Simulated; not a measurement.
The system is KRuN.

```
CELL_PARAMETERS angstrom
2.84110 -1.64553 0.00000
2.84110 1.64553 0.00000
-1.89152 0.00000 5.60289
ATOMIC_POSITIONS crystal
Ru 0.42294 0.42294 0.54549
K 0.92771 0.92771 0.05918
N 0.73135 0.73135 0.46833
```

The cell comes from a database or a generator and needn't be the stable form of this composition.

Program: an electronic-structure code. Alike in all runs: potentials or basis built-in PAW; no spin polarisation; cell as given; cutoff (eV) 420; smearing fermi-dirac 0.05 eV.

Q: Order these runs on this cell by their band gap on the k mesh, lowest first.
A. level HSE06; k mesh 5 × 5 × 3; mesh quality coarse
B. level RPBE; k mesh 5 × 5 × 3; mesh quality coarse
C. level PBE0; k mesh 5 × 5 × 3; mesh quality coarse
D. level PBEsol; k mesh 9 × 9 × 5; points for each segment of the path 14; mesh quality not flagged

A: D (0.59 eV), B (0.75 eV), A (1.14 eV), C (1.80 eV).

Caveats: some runs use coarse meshes; odd divisions of the mesh miss points on the zone boundary, where band edges often lie, so the gap on the mesh can be too wide (some runs); the density of states is complete only up to the lowest level of the last band computed (some runs).

A k mesh can miss the band edges.

Not every run made on this cell is shown here.

Run times: 4 timed runs behind this (inputs of 3 atoms) needed 5.6 to 32 s of wall time each, on 2 threads of Arm Neoverse V1. Among them: PBEsol band structure, 13 s. Launch command: `dft run input.yaml --threads 2 --pin off --max-ram 5632MiB --backend cpu --events-out ev --progress --plain --runs-dir out`. The hosts were shared with other jobs. The program was a development build.
